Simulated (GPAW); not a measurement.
Runs of GPAW 26.7.0 on Ca3SnO. The structure is cubic, space group Pm-3m (No. 221). Conventional cell: a = 4.834 Å, b = 4.834 Å, c = 4.834 Å, α = 90.00°, β = 90.00°, γ = 90.00°. Sn (site symmetry m-3m) has 12 Ca at 3.42 Å as nearest neighbours. Ca (site symmetry 4/mmm) has 2 O at 2.42 Å as nearest neighbours. Around O (site symmetry m-3m) lie 6 Ca at 2.42 Å. 

| task | level | potentials or basis | spin | cell | k mesh | maxiter | band path | band points | data set | spin axis theta (degrees) | other keys | mesh quality | gap on the mesh (eV) | pressure (GPa) | V0 of scaled cells (Å³/atom) | B0 (GPa) |
| --- | --- | --- | --- | --- | --- | --- | --- | --- | --- | --- | --- | --- | --- | --- | --- | --- |
| equation of state | PBE+D3(BJ) | GPAW PAW data sets (gpaw-data 1.2.1), pw | off | as given | 4 × 4 × 4 | 150 | - | - | - | - | - | not flagged | - | - | 21.92 | 59 |
| band structure | PBE | JTH PAW 2.0, PBE, pw | off | as given | 4 × 4 × 4 | 150 | GXMGRX,MR | 80 | Ca jth, O jth, Sn jth | - | - | not flagged | - | 0.1 | - | - |
| single point | PBE | GPAW PAW data sets (gpaw-data 1.2.1), pw | off | as given | 3 × 3 × 3 | 75 | - | - | - | - | several, not listed | coarse | none | 0.5 | - | - |
| equation of state | vdW-DF2 | GPAW PAW data sets (gpaw-data 1.2.1), pw | off | as given | 4 × 4 × 4 | 150 | - | - | - | - | - | not flagged | - | - | (b) | 49 |
| single point | PBE | GPAW PAW data sets (gpaw-data 1.2.1), pw | off | atoms moved at random, drawn with an rms of 0.05 Å | 6 × 6 × 6 | 150 | - | - | - | - | - | not flagged | none | 0.7 | - | - |
| equation of state | PBE+D4 | GPAW PAW data sets (gpaw-data 1.2.1), pw | off | as given | 4 × 4 × 4 | 150 | - | - | - | - | - | not flagged | - | - | 22.28 | 57 |
| band structure | r2SCAN | GPAW PAW data sets (gpaw-data 1.2.1), pw | SOC, no magnetisation | as given | 4 × 4 × 4 | 150 | GXMGRX,MR | 100 | - | 54.7 | - | not flagged | 0.06 | (a) | - | - |

Alike in all rows: cutoff (eV) 800; smearing fermi-dirac 0.05 eV.

Problem. Estimate the missing entries.

Solution. (a) -0.3; (b) 23.72.

Caveats: some runs use coarse meshes; the PAW data sets were made with another functional, which shifts forces and pressure a little (some runs); the program truncates these outside data sets (some runs); spin-orbit coupling is left out, which moves the levels of the heavy elements (some runs); spin-orbit coupling was added after a scalar SCF, so levels and gaps hold it while energy, forces, pressure and moments don't (some runs); this program's spin-orbit splittings come out too wide for heavy elements (some runs).

A k mesh can miss the band edges, and rows without SOC leave out spin-orbit coupling on Sn.

A gap of «none» marks a metal or a gap under the smearing width.

Wall time of the runs with 5 atoms in the input: PBE single point (2 runs), 11 s to 3.7 min each; PBE+D3(BJ) equation of state, 2.3 min; PBE+D4 equation of state, 2.5 min; vdW-DF2 equation of state, 2.7 min; PBE band structure, 2.7 min; r2SCAN band structure, 7.5 min. They ran on one thread of AMD EPYC 7R13 (Zen 3) or Intel Xeon Platinum 8581C (Emerald Rapids). Each time covers all that its run computed. The hosts were shared with other jobs.
